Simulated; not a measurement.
# MoPt: the effect of functional

MoPt:

```
Pt Mo
1.0
     2.76388    0.00000    0.00000
    -1.38194    2.39359    0.00000
     0.00000    0.00000    4.43467
Pt Mo
1 1
Direct
  0.33333 0.66667 0.50000
  0.66667 0.33333 0.00000
```

The cell comes from a database or a generator and needn't be the stable form of this composition.

The cell isn't the ideal one: volume scaled by 0.94.

Alike in all runs:

```yaml
Program: an electronic-structure code
Task: single point
Potentials_or_basis: all-electron LAPW, scalar-relativistic
Cutoff: 272 eV (chosen from the basis error)
Basis_error_allowed: 0.001 eV/atom
k_mesh: 11 × 11 × 6
Occupations: fermi-dirac, width 0.05 eV
Spin: no spin polarisation
```

| functional | pressure (GPa) |
| --- | --- |
| LDA | ? |
| PBEsol | 6.6 |
| r2SCAN | 11.8 |

Task: What does the run with functional LDA give?

Result: Pressure 1.3 GPa.

Cost: 3 timed runs behind this (inputs of 2 atoms) needed 1.7 to 1.8 min of wall time each, on one thread of Intel Xeon at 2.5 GHz (Skylake/Cascade Lake). The hosts were shared, so the times are rough. The program was a development build.
